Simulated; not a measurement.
# WO3 (Pm-3m) in the unnamed code: notebook

The runs below take WO3 through band structure, with HSE06, PBE0.

All numbers are computed with the unnamed code; they aren't measurements. Logs are shortened: lines on timing, memory, paths and dates and some standing lists are left out, and cuts for length are marked.

## Step 1: The structure

It takes space group Pm-3m (No. 221, cubic). The conventional cell has a = 3.806 Å, b = 3.806 Å, c = 3.806 Å, α = 90.00°, β = 90.00°, γ = 90.00°. W (site symmetry m-3m) has 6 O at 1.90 Å as nearest neighbours. Around O (site symmetry 4/mmm) lie 2 W at 1.90 Å.

The cell comes from a database or a generator and needn't be the stable form of this composition.

## Step 2: Band structure, HSE06

Input file input:

```
crystal:
  lattice:
    - [3.80620475, 0.0, 0.0]
    - [0.0, 3.80620475, 0.0]
    - [0.0, 0.0, 3.80620475]
  atoms:
    - { symbol: W, position: [0.0, 0.0, 0.0] }
    - { symbol: O, position: [0.5, 0.0, 0.0] }
    - { symbol: O, position: [0.0, 0.5, 0.0] }
    - { symbol: O, position: [0.0, 0.0, 0.5] }
hamiltonian:
  xc: hse06
  pseudopotentials: { kind: paw }
kpoints:
  mp_grid: { grid: [6, 6, 6] }
  band_path:
    path:
      - [[0.0, 0.0, 0.0], [0.0, 0.5, 0.0], [0.5, 0.5, 0.0], [0.0, 0.0, 0.0], [0.5, 0.5, 0.5], [0.0, 0.5, 0.0]]
      - [[0.5, 0.5, 0.0], [0.5, 0.5, 0.5]]
    npoints: 4
scf:
  occupations: { method: fermi_dirac, width: 0.05 }
  n_extra_bands: 10
output:
  forces: true
  stress: true
  eigenvalues: true
  fatbands: false
```

Potentials or basis: unnamed-code PAW.

What it wrote:

```text
Warning: output.stress: scf.convergence.dr2_threshold = 1e-7 eV (the SCF's general default) is looser than the 4e-10 eV advised for a printed stress (1e-10 eV for each atom of the cell: 4). What an SCF threshold leaves in a stress goes as its square root, and in the free energy as the threshold itself, and one threshold admits the most on a small cell: of the crystals measured, under no hybrid functional and no lock of the moments, on runs that ended without the residual-converged pass, on stresses that held no estimate of that error, the worst erred by over 100 MPa in a component at 1e-7 eV an atom and by under 5 at 1e-10. Set scf.convergence.dr2_threshold to 4e-10 eV or tighter. The threshold is an SCF's pass mark: one that does not reach it within its budget of iterations ends unconverged, or closes short of it on a stop that the run arms, and scf.convergence.dr2_threshold's page says what that costs each kind of run
Warning: output.stress: scf.exx.energy_threshold = 1e-6 eV is looser than the 4e-8 eV advised for a stress under a hybrid functional (1e-8 eV for each atom of the cell: 4). Every SCF of the exchange loop can meet its threshold on dr2 while the loop round them stops early: no threshold on dr2 bounds what that leaves in the stress. Set scf.exx.energy_threshold to 4e-8 eV or tighter. The threshold is the loop's pass mark: a loop that does not reach it within its budget of cycles ends unconverged, and scf.exx.energy_threshold's page has the law
scf.n_extra_bands = 10 over 16 filled bands (N_el = 32.0): the run solves 26 bands
GPUs: using 1 of 1 available (devices: 1).
Engine: dft, x86_64-unknown-linux-gnu
Pseudopotentials: kind: paw
Pseudopotential: W, paw, valence charge 14, recommended cutoff 420 eV (normal), W.paw
Pseudopotential: O, paw, valence charge 6, recommended cutoff 420 eV (normal), O.paw
Functional definition: HSE06
  parameter a = 0.25
  parameter omega = 0.11/bohr
  exchange = pbe_x - a*pbe_x_sr(omega) + a*exact_x_sr(omega)
  correlation = pbe_c
device memory: the entry about to start is reckoned to put 0.6 GiB on a device that reports 69.2 GiB free (of which the cap on the GPU budget leaves the run 18.0 GiB)
GPU FFT provider: cuFFT
GPU libraries: cuBLAS 13.8.2, cuFFT 12.4.0, cuSOLVER 12.3.4
Crystal: 4 atoms, lattice volume = 55.141 Å³
Basis set: ecut = 420 eV, 1045 PW (Γ), exchange–correlation on 54×54×54 points (8 copies of the dense FFT grid, shifted against one another)
Bands: 26, of which v1, the nominal top of the filled ones, is band 16 counted from 1 (15 counted from 0)
Symmetry: 48 space group operations
Space group: Pm-3m (ITA 221), of the structure as read, at distance tolerance 3.8e-5 Å
k-points: 20 of 216
Non-local potential: W, projectors of the file, l = 0: 3, l = 1: 2, l = 2: 2, l = 3: 1
Non-local potential: O, projectors of the file, l = 0: 2, l = 1: 2, l = 2: 1
PAW form: soft (Blöchl's): semilocal exchange-correlation on the pseudo side does not see the compensation charge
PAW frozen core: W, regenerated for the run's functional, and the local potential with it (the file was generated under x = pbe(κ = 0.804, μ = 0.2195149727645171), c = pbe(β = 0.06672455060314922))
PAW frozen core: O, regenerated for the run's functional, and the local potential with it (the file was generated under x = pbe(κ = 0.804, μ = 0.2195149727645171), c = pbe(β = 0.06672455060314922))
PAW one-centre angular grid: W, 590 points (default); XC on 64 Gauss nodes
PAW one-centre angular grid: O, 110 points (default); XC on 96 Gauss nodes
Initial density: superposition of atomic densities (neutral atoms: chi_scale 0, normalization atom), corrected by the library's trained network
Initial wavefunctions: pseudopotential atomic-orbital guess
GPU buffer pool allocated for 19683 grid points (all kernels)
GPU transforms: local potential and band sums: pruned to the plane-wave sphere, on 25×25×25
Functional: x = pbe(κ = 0.804, μ = 0.2195149727645171), c = pbe(β = 0.06672455060314922), warm-up for x = pbe(κ = 0.804, μ = 0.2195149727645171) + 0.25 (exact − pbe) at short range (hse, ω = 0.20786987370883472 Å⁻¹), c = pbe(β = 0.06672455060314922); HSE06 as pw.x's `hse` composes it (authors' and Libxc's form: `xc: wpbeh`)
SCF iter   1: F=—  HF=-12088.272400 eV  |F-HF|=—  |Δ(HF+E_count)|=         —  Δρ=6.17e-3  dr2=2.18e-2  ethr=1.77e-3  ⟨swp⟩=10.6  Hψ=2511  notcnv=0
preconditioner: auto → none  [insulator: Δε(μ)=0.775 eV  Ē_g=16.336 eV  σ=0.050 eV  W_gap=1.00  n_scr=18 (ndim 8)  ℏωp=24.5 eV  f_vac=0.201  D(μ)=0.00/eV (n_scr^D=0)]
SCF iter   2: F=—  HF=-12088.272620 eV  |F-HF|=—  |Δ(HF+E_count)|=   2.20e-4  Δρ=6.75e-3  dr2=2.59e-2  ethr=6.80e-5  ⟨swp⟩=4.7  Hψ=1500  notcnv=0  defer=4
iter 3 solved again at ethr=7.69e-7 eV; its pass at ethr=6.80e-5 eV (dr2=2.46e-4 eV) is discarded
SCF iter   3: F=—  HF=-12088.267299 eV  |F-HF|=—  |Δ(HF+E_count)|=   5.32e-3  Δρ=1.27e-3  dr2=2.85e-4  ethr=7.69e-7  ⟨swp⟩=3.5  Hψ=2102  notcnv=0
SCF iter   4: F=-12088.267281 eV  HF=-12088.267272 eV  |F-HF|=8.35e-6  |Δ(HF+E_count)|=   2.65e-5  Δρ=3.46e-4  dr2=1.22e-5  ethr=7.69e-7  ⟨swp⟩=2.8  Hψ=881  notcnv=0
SCF 1 stopped early in 4 iterations: F = -12088.267281 eV  dr2 = 1.22e-5
device memory: the entry about to start is reckoned to put 1.2 GiB on a device that reports 71.1 GiB free (of which the cap on the GPU budget leaves the run 18.0 GiB)
GPU FFT provider: cuFFT
GPU libraries: cuBLAS 13.8.2, cuFFT 12.4.0, cuSOLVER 12.3.4
Initial density: handed on by an earlier stage of this run
Initial wavefunctions: those handed on with the density
GPU buffer pool allocated for 19683 grid points (all kernels)
GPU transforms: local potential and band sums: pruned to the plane-wave sphere, on 25×25×25
Functional: x = pbe(κ = 0.804, μ = 0.2195149727645171) + 0.25 (exact − pbe) at short range (hse, ω = 0.20786987370883472 Å⁻¹), c = pbe(β = 0.06672455060314922); HSE06 as pw.x's `hse` composes it (authors' and Libxc's form: `xc: wpbeh`)
Exchange kernel: α = 0.2500, screened, ω = 0.2079 Å⁻¹, Wigner–Seitz truncation, v(0) = 1046.6155 eV·Å³, q-mesh 6×6×6, nearest image of the exchange supercell L = 22.84 Å, pair-density grid 20×20×20, without the augmentation charges, whose exchange is taken in its separable form by FFT convolution over the k-point mesh (sized by the pseudopotential files, 25×25×25 at the most), smooth part of the exact exchange by density-matrix convolution in up to 4.25 GiB of GPU memory as planned if the GPU has room (build and FFT work areas not counted)
Frozen-core exchange: fock
SCF iter   1: F=—  HF=-12088.127916 eV  |F-HF|=—  |Δ(HF+E_count)|=         —  Δρ=1.93e-2  dr2=3.39e-1  ethr=3.80e-7  ⟨swp⟩=9.2  Hψ=2666  notcnv=0
preconditioner: auto → none  [insulator: Δε(μ)=2.142 eV  Ē_g=18.643 eV  σ=0.050 eV  W_gap=1.00  n_scr=18 (ndim 8)  ℏωp=24.5 eV  f_vac=0.201  D(μ)=0.00/eV (n_scr^D=0)]
SCF iter   2: F=—  HF=-12088.081601 eV  |F-HF|=—  |Δ(HF+E_count)|=   4.63e-2  Δρ=1.94e-2  dr2=2.11e-1  ethr=3.80e-7  ⟨swp⟩=5.0  Hψ=2281  notcnv=0
SCF iter   3: F=—  HF=-12088.037182 eV  |F-HF|=—  |Δ(HF+E_count)|=   4.44e-2  Δρ=3.33e-3  dr2=6.95e-3  ethr=3.80e-7  ⟨swp⟩=5.0  Hψ=2146  notcnv=0
SCF iter   4: F=—  HF=-12088.053268 eV  |F-HF|=—  |Δ(HF+E_count)|=   1.61e-2  Δρ=2.61e-3  dr2=4.58e-3  ethr=3.80e-7  ⟨swp⟩=4.1  Hψ=1472  notcnv=0
SCF iter   5: F=—  HF=-12088.052150 eV  |F-HF|=—  |Δ(HF+E_count)|=   1.12e-3  Δρ=6.02e-4  dr2=9.01e-5  ethr=3.80e-7  ⟨swp⟩=3.5  Hψ=1306  notcnv=0
SCF iter   6: F=-12088.052286 eV  HF=-12088.052295 eV  |F-HF|=9.01e-6  |Δ(HF+E_count)|=   1.46e-4  Δρ=2.07e-4  dr2=1.53e-5  ethr=2.08e-7  ⟨swp⟩=3.3  Hψ=974  notcnv=0  defer=1
SCF 2 stopped early in 6 iterations: F = -12088.052286 eV  dr2 = 1.53e-5
hybrid outer 1: dexx = +1.745e-2 eV, tail = 5.38e-5 eV
GPU FFT provider: cuFFT
GPU libraries: cuBLAS 13.8.2, cuFFT 12.4.0, cuSOLVER 12.3.4
GPU buffer pool allocated for 19683 grid points (all kernels)
GPU transforms: local potential and band sums: pruned to the plane-wave sphere, on 25×25×25
Exchange kernel: α = 0.2500, screened, ω = 0.2079 Å⁻¹, Wigner–Seitz truncation, v(0) = 1046.6155 eV·Å³, q-mesh 6×6×6, nearest image of the exchange supercell L = 22.84 Å, pair-density grid 20×20×20, without the augmentation charges, whose exchange is taken in its separable form by FFT convolution over the k-point mesh (sized by the pseudopotential files, 25×25×25 at the most), smooth part of the exact exchange by density-matrix convolution in up to 4.25 GiB of GPU memory as planned if the GPU has room (build and FFT work areas not counted)
Frozen-core exchange: fock
SCF iter   1: F=—  HF=-12088.051995 eV  |F-HF|=—  |Δ(HF+E_count)|=         —  Δρ=5.35e-5  dr2=9.67e-7  ethr=8.41e-7  ⟨swp⟩=5.2  Hψ=1249  notcnv=0
preconditioner: auto → none  [insulator: Δε(μ)=1.693 eV  Ē_g=18.506 eV  σ=0.050 eV  W_gap=1.00  n_scr=18 (ndim 8)  ℏωp=24.5 eV  f_vac=0.204  D(μ)=0.00/eV (n_scr^D=0)]
SCF iter   2: F=—  HF=-12088.051996 eV  |F-HF|=—  |Δ(HF+E_count)|=   9.91e-7  Δρ=2.70e-5  dr2=3.06e-7  ethr=2.52e-9  ⟨swp⟩=4.1  Hψ=1208  notcnv=0  defer=2
SCF iter   3: F=—  HF=-12088.051996 eV  |F-HF|=—  |Δ(HF+E_count)|=   5.46e-8  Δρ=1.09e-5  dr2=3.47e-8  ethr=7.39e-10  ⟨swp⟩=3.3  Hψ=893  notcnv=0  defer=4
SCF iter   4: F=—  HF=-12088.051996 eV  |F-HF|=—  |Δ(HF+E_count)|=   8.86e-8  Δρ=7.38e-6  dr2=3.68e-8  ethr=3.92e-11  ⟨swp⟩=4.7  Hψ=1587  notcnv=0  defer=6
SCF iter   5: F=-12088.051996 eV  HF=-12088.051996 eV  |F-HF|=2.36e-11  |Δ(HF+E_count)|=   8.39e-9  Δρ=2.70e-7  dr2=5.08e-10  ethr=3.92e-11  ⟨swp⟩=3.2  Hψ=969  notcnv=0  defer=1
SCF 3 converged in 5 iterations: F = -12088.051996 eV  dr2 = 5.08e-10
  Residual-converged pass: ⟨swp⟩=2.8  Hψ=913  notcnv=0  max |occ|·‖R‖ = 2.3e-6 eV (tolerance 2.4e-6 eV)  dr2=5.02e-10  dr2_onsite=1.04e-11  max |Δocc| = 3.7e-18
hybrid outer 2: dexx = +1.049e-6 eV, tail = 1.14e-8 eV, Δε = 3.41e-3 eV (about 6.42e-5 eV left of the loop's levels)
device memory: the entry about to start is reckoned to put 0.4 GiB on a device that reports 64.7 GiB free (of which the cap on the GPU budget leaves the run 18.0 GiB)
NSCF: frozen V_eff on 26 k-points, pencils in batches of 32, up to order 116
hybrid SCF converged: 2 outer / 11 inner (+4 warm-up), last move |dexx| = 1.05e-6 eV, tail = 1.14e-8 eV
Stability not checked: this state was not tested for a lower state beside it, because the functional holds exact exchange (a hybrid, or Hartree-Fock), whose exchange loop this test does not read (fock_operator; see scf.lower_state_search)
Free energy (F): -12088.051996 eV
Frozen-core exchange: fock
Harris-Foulkes:  -12088.051996 eV  (|F-HF|=2.36e-11)
Internal energy: -12088.051996 eV  (E = F + TS)
E sigma→0 (E₀):  -12088.051996 eV
Entropy (-TS):   -0.000000 eV (-0.000 meV/atom)
Fermi energy:    5.870960 eV
--- Per-component energies (eV) ---
  E_band       = -419.586769
  E_kinetic    = 970.323980
  E_local      = -2708.682582  (includes V_loc(G=0)·N_el)
  E_nonlocal   = 137.293125
  E_hartree    = 996.486854
  E_xc         = -386.950971
  E_vxc        = -410.155136  (∫ρ·V_xc dr)
  E_exx        = -97.848506  (= α·E_x^exact, valence–valence)
  E_paw        = -9034.630600  (= ΣΔE_a)
  E_vpaw       = -205.649684  (= ΣTr[D̂ρ^β])
  E_aug_tail   = 0.007359  (compensation charges beyond the density's cutoff)
  E_ewald      = -1961.047836
  E_core_change = -3.002818  (= ΣΔE_core)
  E_smearing   = -0.000000  (= −TS)
  E_closure    = -0.000001  (closes the sum)
  Σ components = -12088.051996   (vs F -12088.051996, Δ=0.00e0)
--- Forces (eV/Å), atoms counted from 1 ---
  atom   1  W      0.00000000    -0.00000000    -0.00000000
  atom   2  O      0.00000000    -0.00000000     0.00000000
  atom   3  O      0.00000000     0.00000000     0.00000000
  atom   4  O      0.00000000     0.00000000    -0.00000000
  max |Σ_I F_I| component: 1.51e-27 eV/Å
--- Stress (GPa, compression-positive) ---
       -4.846145      -0.000000       0.000000
        0.000000      -4.846145       0.000000
        0.000000       0.000000      -4.846145
  P = ⅓ Tr σ = -4.8461 GPa (-48.461 kbar)
--- Band table (eV; the first three rows and the last of 20) ---
  k-point 0: bands = ["-73.4663", "-36.2109", "-36.2109", "-36.2109", "-15.1632", "-14.3424", "-14.3424", "1.6233", "1.6233", "1.6233", "3.7853", "3.7853", "3.7853", "3.9233", "3.9233", "3.9233", "6.7063", "6.7063", "6.7063", "11.9306", "11.9306", "13.3532", "21.0921", "21.0921", "21.2459", "23.8531"]
  k-point 1: bands = ["-73.4662", "-36.2328", "-36.2091", "-36.2091", "-15.0368", "-14.3366", "-14.1121", "0.6422", "1.5877", "1.5877", "3.0467", "3.0467", "3.1773", "3.6981", "3.8821", "3.8821", "6.7213", "7.8898", "7.8898", "11.9343", "13.2154", "13.9411", "20.2890", "21.5452", "21.6586", "23.7374"]
  k-point 2: bands = ["-73.4660", "-36.2760", "-36.2054", "-36.2054", "-14.9008", "-14.3249", "-13.4281", "-1.5416", "1.4091", "1.4091", "2.2603", "2.2603", "2.5826", "3.5313", "3.8905", "3.8905", "6.7513", "9.6778", "9.6778", "11.9418", "14.5089", "15.6022", "18.8642", "22.5965", "22.9381", "23.6085"]
  k-point 19: bands = ["-73.4650", "-36.2829", "-36.2829", "-36.2829", "-12.9037", "-12.9037", "-12.9037", "-2.7722", "-2.7722", "-2.1380", "-0.8097", "-0.8097", "-0.8097", "5.0145", "5.0145", "5.0145", "12.1161", "12.1161", "12.1161", "15.6205", "19.5574", "19.5574", "20.5984", "20.5984", "20.5984", "21.9947"]
```

It took 50 s on 1 × NVIDIA H100 80GB HBM3 with 2 threads of AMD EPYC 7R13 (Zen 3), shared host; peak memory 2.8 GiB.

What came out:

* Free energy: -12088.0520 eV
* Pressure: -4.8 GPa
* Band gap on the k mesh: 1.69 eV, indirect (least direct gap 2.78 eV)
* Band gap along the path: 1.69 eV, indirect (least direct gap 2.78 eV)

Levels at the corners of the path, in eV from the valence-band top:
```csv
point,band 12,band 13,band 14,band 15,band 16,band 17,band 18,band 19,band 20,band 21
Γ,-1.23,-1.23,-1.09,-1.09,-1.09,1.69,1.69,1.69,6.92,6.92
X,-2.94,-2.61,-1.56,-1.12,-1.12,1.75,5.49,5.49,6.93,10.18
M,-3.72,-2.45,-2.04,-2.04,-0.01,5.52,5.52,7.07,8.54,12.33
Γ,-1.23,-1.23,-1.09,-1.09,-1.09,1.69,1.69,1.69,6.92,6.92
R,-5.82,-5.82,0.00,0.00,0.00,7.10,7.10,7.10,10.61,14.54
X,-2.94,-2.61,-1.56,-1.12,-1.12,1.75,5.49,5.49,6.93,10.18
M,-3.72,-2.45,-2.04,-2.04,-0.01,5.52,5.52,7.07,8.54,12.33
R,-5.82,-5.82,0.00,0.00,0.00,7.10,7.10,7.10,10.61,14.54
```

Caveat: the pressure holds a Pulay correction of +0.5 GPa for the finite cutoff; spin-orbit coupling is left out, which moves the levels of the heavy elements; the PAW data sets come from PBE, with cores solved anew for the run's functional, which leaves a small shift of forces and pressure; the thresholds are loose for stress.

[end of part 1 of 2]
